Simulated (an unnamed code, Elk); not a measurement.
## MgSc: Fourier components of the all-electron density

```
CELL_PARAMETERS angstrom
3.59645 0.00000 0.00000
0.00000 3.59645 0.00000
0.00000 0.00000 3.59645
ATOMIC_POSITIONS crystal
Mg 0.00000 0.00000 0.00000
Sc 0.50000 0.50000 0.50000
```

Atoms are numbered in the order listed.

The conventional cell has a = 3.596 Å, b = 3.596 Å, c = 3.596 Å, α = 90.00°, β = 90.00°, γ = 90.00°. Around Mg (atom 1) lie 8 Sc at 3.11 Å. Sc (atom 2) has 8 Mg at 3.11 Å as nearest neighbours.

The cell is the one relaxed in the Materials Project (mp-1174), not relaxed further here; entries there can be hypothetical.

Spin polarisation is left out, and whether a magnetic state lies lower isn't shown here.

These are results of Elk 11.2.3 with local patches, DFT, PBE, all-electron APW+lo, Dirac cores, scalar-relativistic bands, not measurements.

The runs use a Γ-centred 8×8×8 k mesh, Fermi–Dirac smearing of 0.0272 eV, R·Kmax = 8 on the mean sphere radius, lmax = 10, no spin polarisation; Elk's stock basis has no local orbital for empty d or f shells, so empty levels can lie too high; the unnamed code's LAPW agrees with Elk's plain run of this crystal in finding no gap (where the two part, Elk's levels and gaps are left out).

|F| is in electrons for the cell listed above (2 atoms), for atoms at rest (no thermal factor, no anomalous dispersion); h k l refer to that cell's reciprocal vectors, one member of each set of equal d and |F|.

```
  h k l  count   d (Å)  sin θ/λ (1/Å)  F modulus (e)
  1 0 0      6  3.5965          0.139           7.28
 1 -1 0     12  2.5431          0.197          23.83
  1 1 1      8  2.0764          0.241           5.84
  0 0 2      6  1.7982          0.278              ?
  1 2 0     24  1.6084          0.311           4.87
 1 -2 1     24  1.4682          0.341          18.41
 0 2 -2     12  1.2715          0.393          16.64
  0 3 0      6  1.1988          0.417           3.96
 1 -2 2     24  1.1988          0.417           3.95
  3 1 0     24  1.1373          0.440              ?
 1 -3 1     24  1.0844          0.461           3.77
2 -2 -2      8  1.0382          0.482          14.16
 3 -2 0     24  0.9975          0.501              ?
3 -1 -2     48  0.9612          0.520          13.27
  0 4 0      6  0.8991          0.556          12.54
2 -2 -3     24  0.8723          0.573           3.61
 4 -1 0     24  0.8723          0.573           3.62
  1 1 4     24  0.8477          0.590          11.92
  3 0 3     12  0.8477          0.590          11.91
 1 3 -3     24  0.8251          0.606           3.62
  0 2 4     24  0.8042          0.622          11.39
 1 4 -2     48  0.7848          0.637           3.64
  3 2 3     24  0.7668          0.652          10.93
  4 2 2     24  0.7341          0.681          10.54
  3 0 4     24  0.7193          0.695           3.68
  5 0 0      6  0.7193          0.695           3.69
  1 3 4     48  0.7053          0.709          10.19
 5 0 -1     24  0.7053          0.709          10.19
 3 -3 3      8  0.6921          0.722           3.70
 5 1 -1     24  0.6921          0.722           3.70
```

**Question.** Fill in the row 3 -2 0.

**Answer.** |F| = 3.67 e.

**Question.** Fill in the row 3 1 0.

**Answer.** |F| = 15.27 e.

**Question.** Fill in the row 0 0 2.

**Answer.** |F| = 20.72 e.

**Question.** What is F(000)?

**Answer.** The number of electrons in the cell, 33.

Wall-clock with 2 atoms in the input: unnamed code, 5.5 s, on one thread (processor not recorded). The unnamed code was a development build.
